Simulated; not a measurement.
Runs of the program on MoS2. The structure is trigonal, space group P-3m1 (No. 164). The conventional cell has a = 3.227 Å, b = 3.227 Å, c = 6.312 Å, α = 90.00°, β = 90.00°, γ = 120.00°. Around Mo (site symmetry -3m) lie 6 S at 2.42 Å. S (site symmetry 3m) has 3 Mo at 2.42 Å as nearest neighbours. Measurements of this composition are mostly on another form, of space group No. 194.

```csv
task,level,U,cutoff (eV),basis error allowed,gap on the mesh (eV),pressure (GPa),V0 of scaled cells (Å³/atom),B0 (GPa),largest force (eV/Å)
equation of state,PBEsol,-,-,0.001 eV/atom,-,-,18.50,142,-
density of states,PBEsol+U,Mo d U = 2 eV,238,0.002 eV/atom,none,-3.5,-,-,-
density of states,PBEsol,-,238,0.002 eV/atom,none,-3.4,-,-,0.02
equation of state,PBEsol,-,-,0.002 eV/atom,-,-,18.50,142,-
density of states,PBEsol+U,Mo d U = 4 eV,238,0.002 eV/atom,none,-3.5,-,-,0.02
band structure,r2SCAN,-,238,0.002 eV/atom,-,0.0,-,-,0.08
band structure,LDA,-,238,0.002 eV/atom,-,(b),-,-,(a)
equation of state,LDA,-,-,0.002 eV/atom,-,-,18.17,150,-
```

Alike in all rows: potentials or basis all-electron LAPW, scalar-relativistic; no spin polarisation; cell as given; k mesh 9 × 9 × 4; smearing fermi-dirac 0.05 eV.

**Question.** Estimate the missing entries.

**Answer.** (a) 0.15; (b) -5.9.

Caveats: this functional lacks dispersion, which binds the layers, so the pressure and a relaxed spacing across them are unreliable (some runs); the cell was scaled at fixed shape and fractional positions, which overstates the stiffness of a crystal with free parameters, most of all of layers and chains (some runs); U is the effective U less J, on atomic orbitals that reach past the spheres (some runs); U without spin polarisation on a metal has little footing (some runs).

A k mesh can miss the band edges, and the runs leave out spin-orbit coupling on Mo.

A gap of «none» marks a metal or a gap under the smearing width.

Not every run made on this cell is shown here.

Run times: 8 timed runs behind this (inputs of 3 atoms) took 3.5 to 69 s of wall time each (median 12 s), on 2 threads of various AMD EPYC and Arm Neoverse processors. Among them: LDA band structure, 3.5 s; r2SCAN band structure, 4.5 s; LDA equation of state, 55 s; PBEsol equation of state (2 runs), 64 to 69 s each. Each time covers all that its run computed. The hosts were shared, so the times are rough. The program was a development build.
